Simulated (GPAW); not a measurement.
Input of a GPAW 26.7.0 run:

The input run.py:

```python
from ase import Atoms
from ase.dft.bandgap import bandgap
from ase.io import write
from ase.units import GPa
from gpaw import GPAW, PW, setup_paths

setup_paths.insert(0, '.')

atoms = Atoms(['Ta', 'Ta', 'Ta', 'Ta', 'Se', 'Se'],
              cell=[[3.375, 0.0, 0.0],
                    [0.0, 3.375, 0.0],
                    [0.0, 0.0, 9.832]],
              scaled_positions=[[0.0, 0.5, 0.9224],
                                [0.5, 0.0, 0.0776],
                                [0.0, 0.5, 0.2447],
                                [0.5, 0.0, 0.7553],
                                [0.0, 0.5, 0.6335],
                                [0.5, 0.0, 0.3665]],
              pbc=True)

calc = GPAW(mode=PW(450),
            xc='PBEsol',
            kpts={'size': (6, 6, 3), 'gamma': True},
            occupations={'name': 'fermi-dirac', 'width': 0.05},
            nbands=56,
            maxiter=120,
            txt='gpaw.txt')
atoms.calc = calc
energy = atoms.get_potential_energy()
forces = atoms.get_forces()
stress = atoms.get_stress()
calc.write('gs.gpw')
write('result.traj', atoms)
print(f'Energy: {energy:.6f} eV')
print('Forces (eV/A):')
print(forces.round(4))
print('Stress (GPa):', (stress / GPa).round(3))
print('Fermi level:', round(calc.get_fermi_level(), 4), 'eV')
print(f'Gap: {bandgap(calc)[0]:.4f} eV, direct: {bandgap(calc, direct=True)[0]:.4f} eV')
```

Potentials or basis: PAW data sets generated in the run's folder for this functional, pw.

Launch:

```sh
$ gpaw-setup -f PBEsol Se Ta
$ OMP_NUM_THREADS=1 python run.py
```

**Question.** Estimate the pressure.

**Answer.** -2.8 GPa.

**Question.** Estimate the largest force.

**Answer.** 0.193 eV/Å.

Stress tensor (GPa, compression positive):
```
-2.66  0.00  0.00
 0.00 -2.66  0.00
 0.00  0.00 -2.94
```

Caveat: the cutoff is short for stress and forces, so pressures can be off by a GPa or more. The run has no spin-orbit coupling, so splittings on Ta are missing.

The PBEsol single point behind this (6 atoms in its input) took 58 s of wall time on one thread of Arm Neoverse V2. The host was shared, so the time is rough.
